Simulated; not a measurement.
TiZn₃ under pressure

These are results of DFT PBEsol, scalar-relativistic, plane waves, PAW, not measurements. Run with 420 eV cutoff, 10×10×10 k-mesh, Gaussian smearing of 0.10 eV, no spin polarisation.

Reference structure (relaxed):

```yaml
crystal:
  lattice:
    - [3.85518, 0.00000, 0.00000]
    - [0.00000, 3.85518, 0.00000]
    - [0.00000, 0.00000, 3.85518]
  atoms:
    - { symbol: Ti, position: [0.00000, 0.00000, 0.00000] }
    - { symbol: Zn, position: [0.00000, 0.50000, 0.50000] }
    - { symbol: Zn, position: [0.50000, 0.00000, 0.50000] }
    - { symbol: Zn, position: [0.50000, 0.50000, 0.00000] }
```

Cell and atoms are relaxed at each pressure within the symmetry of the start, at zero temperature, so transitions that lower the symmetry aren't seen. The k-mesh given is that at zero pressure and may differ at others. a, b and c are the lengths of the cell vectors above.

Pressures computed: -1, 1, 4, 12, 25, 50, 90 GPa.

Problem. At which pressure does the cell have a = 3.429, b = 3.429 and c = 3.429 Å?

Solution. About 90 GPa, where V/V0 = 0.704.

Timing: 8 of the runs behind this (inputs of 4 atoms) took 7.8 to 32 s of wall time each (median 15 s), on one thread of Arm Neoverse V1 or Intel Xeon Platinum 8488C (Sapphire Rapids). Among them: PBEsol cell relaxation, 32 s. The hosts were shared with other jobs. The program was a development build.
